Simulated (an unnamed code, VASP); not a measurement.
## SiS2 in VASP and in the unnamed code

File INCAR:

```
SYSTEM = SiS2
  ALGO = Normal
  EDIFF = 1E-7
  ENCUT = 520
  GGA = PE
  ISIF = 2
  ISMEAR = -1
  LASPH = .True.
  LCHARG = .False.
  LREAL = .False.
  LWAVE = .False.
  NBANDS = 25
  NELM = 60
  PREC = Accurate
  SIGMA = 0.05
```

Contents of KPOINTS:

```
k-points
0
Gamma
  7 7 7
  0 0 0
```

File POSCAR:

```
SiS2
1.0
   -2.8341307852      2.8341307852      4.4220402953
    2.8341307852     -2.8341307852      4.4220402953
    2.8341307852      2.8341307852     -4.4220402953
S Si
4 2
Direct
    0.6579888700      0.6250000000      0.5329888700
    0.3750000000      0.9079888700      0.0329888700
    0.8750000000      0.3420111300      0.9670111300
    0.0920111300      0.1250000000      0.4670111300
    0.0000000000      0.0000000000      0.0000000000
    0.7500000000      0.2500000000      0.5000000000
```

File input.yaml:

```yaml
crystal:
  lattice:
    - [-2.8341307852, 2.8341307852, 4.4220402953]
    - [2.8341307852, -2.8341307852, 4.4220402953]
    - [2.8341307852, 2.8341307852, -4.4220402953]
  atoms:
    - { symbol: S, position: [0.65798887, 0.625, 0.53298887] }
    - { symbol: S, position: [0.375, 0.90798887, 0.03298887] }
    - { symbol: S, position: [0.875, 0.34201113, 0.96701113] }
    - { symbol: S, position: [0.09201113, 0.125, 0.46701113] }
    - { symbol: Si, position: [0.0, 0.0, 0.0] }
    - { symbol: Si, position: [0.75, 0.25, 0.5] }
hamiltonian:
  xc: pbe
  pseudopotentials: { kind: paw }
kpoints:
  mp_grid: { grid: [7, 7, 7] }
scf:
  occupations: { method: fermi_dirac, width: 0.05 }
output:
  forces: true
  stress: true
  eigenvalues: true
```

Change from the starting cell: volume scaled by 1.06.

Alike in both runs: task single point; functional PBE; k mesh 7 × 7 × 7; occupations fermi-dirac, width 0.05 eV; no spin polarisation.

```csv
,VASP,unnamed code
version,VASP 6.6.1,unnamed code
potentials or method,"VASP PAW PBE potentials, release 64 (S, Si)",unnamed-code PAW
plane-wave cutoff (eV),520,420
valence electrons in the cell,32,32
```

```csv
,VASP,unnamed code,unnamed code less VASP
gap on the k mesh at the Fermi level (eV),3.25,3.22,-0.023
least direct gap on the mesh (eV),3.30,3.28,-0.024
pressure (GPa),-2.3,-2.1,+0.21
largest component of the traceless stress (GPa),0.40,0.35,-0.050
rms of the force components (eV/Å),0.178,0.165,-0.0137
```

Atom by atom the forces differ by 0.014 eV/Å (rms over components).

Caveats: an odd mesh through Γ misses points on the zone boundary, where band edges often lie (VASP); odd divisions of the mesh miss points on the zone boundary, where band edges often lie, so the gap on the mesh can be too wide (unnamed code).

Time and hardware:

- unnamed code: 5.6 s of wall time on 2 threads of an Arm Neoverse V1, started by `dft run input.yaml --threads 2 --pin off --max-ram 5120MiB --backend cpu --events-out ev --progress --plain --runs-dir out`.

Each time is that of a single run on a shared host, so it is rough. A time includes anything else that the run computed. The unnamed code was a development build. These times show the scale of the cost.
